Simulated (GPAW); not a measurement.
**InAs: equation of state with vdW-DF**

InAs:

```
In As
1.0
     0.00000    3.01800    3.01800
     3.01800    0.00000    3.01800
     3.01800    3.01800    0.00000
In As
1 1
Direct
  0.00000 0.00000 0.00000
  0.75000 0.75000 0.75000
```

```json
{"Program": "GPAW 26.7.0", "Task": "equation of state", "Functional": "vdW-DF", "Potentials or basis": "GPAW PAW data sets (gpaw-data 1.2.1)", "Cutoff": "600 eV", "Basis": "pw", "k mesh": "6 × 6 × 6", "Occupations": "fermi-dirac, width 0.05 eV", "Spin": "no spin polarisation"}
```

```yaml
Equilibrium_volume: "31.28 Å³/atom (rough: see the caveat)"
Bulk_modulus: 44 GPa (rough)
```

Energy against volume, from the lowest point:
```tsv
volume (Å³/atom)	energy (meV/atom)
25.840	158.38
26.389	118.31
26.939	84.47
27.489	56.07
28.039	32.94
28.588	14.47
29.138	0.00
```

Run time: 73 s on 1 thread of Arm Neoverse V1, with other jobs on the host, peak memory 0.35 GiB.

Caveat: the minimum lies near or beyond the end of the volumes run; the PAW data sets were made with another functional, which shifts forces and pressure a little.
